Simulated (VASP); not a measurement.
Crystal: RbCl.

```xyz
2
Lattice="3.9325 0.0000 0.0000 0.0000 3.9325 0.0000 0.0000 0.0000 3.9325" Properties=species:S:1:pos:R:3 pbc="T T T"
Rb    0.0000    0.0000    0.0000
Cl    1.9662    1.9662    1.9662
```

Measurements of this composition are mostly on another form, of space group No. 225.

Base run:

| Item | Value |
| --- | --- |
| Program | VASP 6.6.1 |
| Functional | r2SCAN |
| Potentials or basis | VASP PAW PBE potentials, release 64 (Rb_sv, Cl) |
| Cutoff | 520 eV |
| k mesh | 4 × 4 × 4 |
| Occupations | gaussian, width 0.01 eV |
| Spin | no spin polarisation |

Its results: band gap on the k mesh 5.76 eV, indirect (least direct gap 5.86 eV); pressure 0.0 GPa.

Question: The run is repeated on the same cell with these changes: functional from r2SCAN to HSE06. What comes out?

Answer: Band gap on the k mesh 6.33 eV, indirect (least direct gap 6.42 eV); pressure 0.6 GPa.

HSE06 gives the wider gap, since exact exchange removes part of the self-interaction.

Caveats: the PAW data sets were made with another functional, which shifts forces and pressure a little.

A k mesh can miss the band edges.

Wall time of the runs with 2 atoms in the input: r2SCAN single point, 28 s; HSE06 single point, 2.8 min. They ran on one MPI rank of Intel Xeon Platinum 8559C (Emerald Rapids). Launch command: `mpirun -np 1 vasp_std > vasp.out`. Each time covers all that its run computed. The hosts were shared, so the times are rough.
